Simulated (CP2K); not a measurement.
# AlNi3 (Pm-3m) in CP2K: reference runs, part 2 of 2

CP2K 2026.2. Earlier steps stand in the parts before.

### Step 3. Single point, PBE, collinear spin, ferromagnetic start (atoms moved at random, drawn with an rms of 0.05 Å)

Contents of alni3_scf.inp:

```
&GLOBAL
  PROJECT alni3_scf
  RUN_TYPE ENERGY_FORCE
  PRINT_LEVEL LOW
&END GLOBAL
&FORCE_EVAL
  METHOD QS
  STRESS_TENSOR ANALYTICAL
  &DFT
    BASIS_SET_FILE_NAME BASIS_MOLOPT_UCL
    BASIS_SET_FILE_NAME BASIS_MOLOPT_UZH
    POTENTIAL_FILE_NAME GTH_POTENTIALS
    UKS T
    MULTIPLICITY 4
    &MGRID
      CUTOFF 600
      REL_CUTOFF 60
      NGRIDS 4
    &END MGRID
    &QS
      METHOD GPW
      EPS_DEFAULT 1.0E-10
    &END QS
    &KPOINTS
      SCHEME MONKHORST-PACK 8 8 8
      GAMMA_CENTERED T
      SYMMETRY T
      SYMMETRY_BACKEND SPGLIB
    &END KPOINTS
    &SCF
      SCF_GUESS ATOMIC
      EPS_SCF 1.0E-6
      MAX_SCF 150
      ADDED_MOS 23 26
      CHOLESKY OFF
      EPS_EIGVAL 1.0E-7
      &DIAGONALIZATION ON
        ALGORITHM STANDARD
      &END DIAGONALIZATION
      &MIXING ON
        METHOD PULAY_MIXING
        ALPHA 0.4
        BETA 1.5
        NBUFFER 6
      &END MIXING
      &SMEAR ON
        METHOD FERMI_DIRAC
        ELECTRONIC_TEMPERATURE [K] 580.226
      &END SMEAR
    &END SCF
    &XC
      &XC_FUNCTIONAL PBE
      &END XC_FUNCTIONAL
    &END XC
    &PRINT
      &KPOINTS ON
      &END KPOINTS
      &MULLIKEN ON
      &END MULLIKEN
      &MO ON
        ENERGIES T
        OCCUPATION_NUMBERS T
        &EACH
          QS_SCF 0
        &END EACH
        ADD_LAST NUMERIC
      &END MO
      &LOWDIN ON
      &END LOWDIN
      &HIRSHFELD ON
        SHAPE_FUNCTION DENSITY
      &END HIRSHFELD
    &END PRINT
  &END DFT
  &SUBSYS
    &CELL
      A 3.5230547267 0.0000000000 0.0000000000
      B 0.0000000000 3.5230547267 0.0000000000
      C 0.0000000000 0.0000000000 3.5230547267
      PERIODIC XYZ
    &END CELL
    &COORD
      Ni  1.7709867653 1.7488795969 0.0478325140
      Ni  1.7636059656 0.0220014768 1.7543086242
      Ni  -0.0570946249 1.7528676948 1.7775044165
      Al  -0.0005002738 -0.0023146470 -0.0069826945
    &END COORD
    &KIND Ni
      BASIS_SET TZVP-MOLOPT-SR-GTH-q18
      POTENTIAL GTH-PBE-q18
      MAGNETIZATION 1.0
    &END KIND
    &KIND Al
      BASIS_SET TZVP-MOLOPT-PBE-GTH-q3
      POTENTIAL GTH-PBE-q3
      POTENTIAL_FILE_NAME POTENTIAL_UZH
    &END KIND
    &PRINT
      &ATOMIC_COORDINATES ON
      &END ATOMIC_COORDINATES
      &CELL ON
      &END CELL
    &END PRINT
  &END SUBSYS
  &PRINT
    &FORCES ON
    &END FORCES
    &STRESS_TENSOR ON
    &END STRESS_TENSOR
  &END PRINT
&END FORCE_EVAL
```

Potentials or basis: GTH_POTENTIALS Ni GTH-PBE-q18; POTENTIAL_UZH Al GTH-PBE-q3; TZVP-MOLOPT-SR-GTH, TZVP-MOLOPT-PBE-GTH basis.

Launch:

```
> OMP_NUM_THREADS=1 mpirun -n 2 cp2k.psmp -i alni3_scf.inp -o alni3_scf.out
```

alni3_scf.out:

```text

 CP2K| version string:                                       CP2K version 2026.2
 CP2K| Input file name                                             alni3_scf.inp

 GLOBAL| Force Environment number                                              1
 GLOBAL| Basis set file name                                    BASIS_MOLOPT_UCL
 GLOBAL| Potential file name                                      GTH_POTENTIALS
 GLOBAL| MM Potential file name                                     MM_POTENTIAL
 GLOBAL| Coordinate file name                                      __STD_INPUT__
 GLOBAL| Method name                                                        CP2K
 GLOBAL| Project name                                                  alni3_scf
 GLOBAL| Run type                                                   ENERGY_FORCE
 GLOBAL| FFT library                                                       FFTW3
 GLOBAL| Diagonalization library                                       ScaLAPACK
 GLOBAL| Cholesky decomposition library                                ScaLAPACK
 GLOBAL| DGEMM library                                                      BLAS
 GLOBAL| Direct generalized diagonalization requested                          F
 GLOBAL| Matrix multiplication library                                 ScaLAPACK
 GLOBAL| Global print level                                                  LOW
 GLOBAL| Total number of message passing processes                             2
 GLOBAL| Number of threads for this process                                    1
 GLOBAL| CPU model name                          AMD EPYC 9R45 96-Core Processor

 CELL| Volume [angstrom^3]:                                            43.727854
 CELL| Vector a [angstrom]:       3.523     0.000     0.000   |a| =     3.523055
[... 1038 lines left out ...]
      2       Ni     1      18.000    9.153   8.889            0.264     -0.042
      3       Ni     1      18.000    9.153   8.889            0.264     -0.042
      4       Al     2       3.000    1.423   1.451           -0.028      0.125

  Total Charge                                                           -0.000
 !-----------------------------------------------------------------------------!

 LOWDIN POPULATION ANALYSIS

 #  Atom  Element  Kind  Atomic population (alpha,beta) Net charge  Spin moment
       1     Ni       1         9.262161     8.996817    -0.258978     0.265344
       2     Ni       1         9.262031     8.997039    -0.259070     0.264991
       3     Ni       1         9.262139     8.996938    -0.259078     0.265201
       4     Al       2         1.095518     1.127356     0.777126    -0.031838
 # Total charge and spin       28.881849    28.118151     0.000000     0.763699

 ENERGY| Total FORCE_EVAL ( QS ) energy [hartree]           -510.063946223406958

 FORCES| Atomic forces [hartree/bohr]
 FORCES|   Atom     x               y               z               |f|
 FORCES|      1 -6.08346588E-03  2.59264740E-03 -1.07598001E-02   1.26294765E-02
 FORCES|      2 -5.91377191E-03 -4.72667545E-03  4.39503438E-03   8.75388406E-03
 FORCES|      3  1.40451601E-02  2.25111237E-03  3.20943616E-03   1.45819927E-02
 FORCES|      4  1.70848560E-03 -1.75817769E-03  1.49777983E-03   2.87288292E-03
 FORCES| Sum     3.75640794E-03 -1.64109337E-03 -1.65754978E-03
 FORCES| Total atomic force                                       4.42168060E-03

 STRESS| Analytical stress tensor [bar]
 STRESS|                        x                   y                   z
 STRESS|      x        8.11186456351E+04   1.93458770260E+03   2.43755220495E+03
 STRESS|      y        1.93458770260E+03   8.23417220926E+04  -2.11360982652E+03
 STRESS|      z        2.43755220495E+03  -2.11360982652E+03   8.23166122613E+04
 STRESS| 1/3 Trace                                             8.19256599964E+04
 STRESS| Determinant                                           5.48649965040E+14

 STRESS| Eigenvectors and eigenvalues of the analytical stress tensor [bar]
 STRESS|                        1                   2                   3
 STRESS| Eigenvalues   7.75342329156E+04   8.37009276590E+04   8.45418194144E+04
 STRESS|      x           0.654720052917      0.706153777967      0.269608038030
 STRESS|      y          -0.509102867925      0.675615989371     -0.533251633637
 STRESS|      z          -0.558709157056      0.211872312417      0.801844249872
```

The run converged, but a check on its numbers failed (symmetry, net force, bounds or a known fault of this set-up), so they aren't taken as properties of the crystal.

Caveat: the basis of atomic orbitals isn't converged, which shifts pressures, moduli and gaps.
